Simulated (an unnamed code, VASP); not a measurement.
Given: the input of a run of VASP 6.6.1 on ZrS.

File INCAR:

```
ALGO = Normal
EDIFF = 1E-6
ENCUT = 520
GGA = PE
ISIF = 2
ISMEAR = -1
LASPH = True
LCHARG = False
LREAL = False
LWAVE = False
NBANDS = 16
NELM = 80
PREC = Accurate
SIGMA = 0.04
```

Contents of KPOINTS:

```
k-points
0
Gamma
  6 6 6
```

POSCAR

```
ZrS
1.0
    0.0000000000      2.6250000000      2.6250000000
    2.6250000000      0.0000000000      2.6250000000
    2.6250000000      2.6250000000      0.0000000000
Zr S
1 1
Direct
    0.0000000000      0.0000000000      0.0000000000
    0.5000000000      0.5000000000      0.5000000000
```

Potentials or basis: VASP PAW PBE potentials, release 64 (Zr_sv, S).

Command:

```sh
$ cat potpaw_PBE.64/Zr_sv/POTCAR potpaw_PBE.64/S/POTCAR > POTCAR
$ mpirun -np 1 vasp_std > vasp.out
```

Question: Translate it to the unnamed code. Potentials there: all-electron LAPW, scalar-relativistic.

Answer: As run (the cutoff follows the program's own potentials):

input.yaml

```yaml
crystal:
  lattice:
    - [0.0, 2.625, 2.625]
    - [2.625, 0.0, 2.625]
    - [2.625, 2.625, 0.0]
  atoms:
    - { symbol: Zr, position: [0.0, 0.0, 0.0] }
    - { symbol: S, position: [0.5, 0.5, 0.5] }
kpoints:
  mp_grid: { grid: [6, 6, 6] }
scf:
  occupations: { method: fermi_dirac, width: 0.04 }
hamiltonian:
  xc: pbe
  pseudopotentials: { kind: all_electron, lapw: { basis_error: 0.002 } }
output:
  forces: true
  stress: true
  eigenvalues: true
```

Potentials or basis: all-electron LAPW, scalar-relativistic.

The run is started by

```sh
$ dft run input.yaml --threads 1 --pin off --max-ram 2560MiB --backend cpu --events-out ev --progress --plain --runs-dir out
```

Both were run:

|  | VASP | unnamed code | unnamed code less VASP |
| --- | --- | --- | --- |
| gap on the k mesh at the Fermi level (eV) | none | none | - |
| pressure (GPa) | -1.3 | -1.3 | +0.01 |

A gap of «none» marks a metal or a gap that the smearing closes. The unnamed code ran all-electron here, so the differences hold the error of VASP's frozen core and of both bases.

Caveats: the k mesh is thin for a metal, which can move the energy by tens of meV per atom (unnamed code).

Run times:

- unnamed code: 7.1 s of wall time on 1 thread of an AMD EPYC 7R43 (Zen 3), started by `dft run input.yaml --threads 1 --pin off --max-ram 2560MiB --backend cpu --events-out ev --progress --plain --runs-dir out`.

Each time is that of a single run on a host shared with other jobs, which can slow it. A run may also have computed things that aren't shown. The unnamed code was a development build.
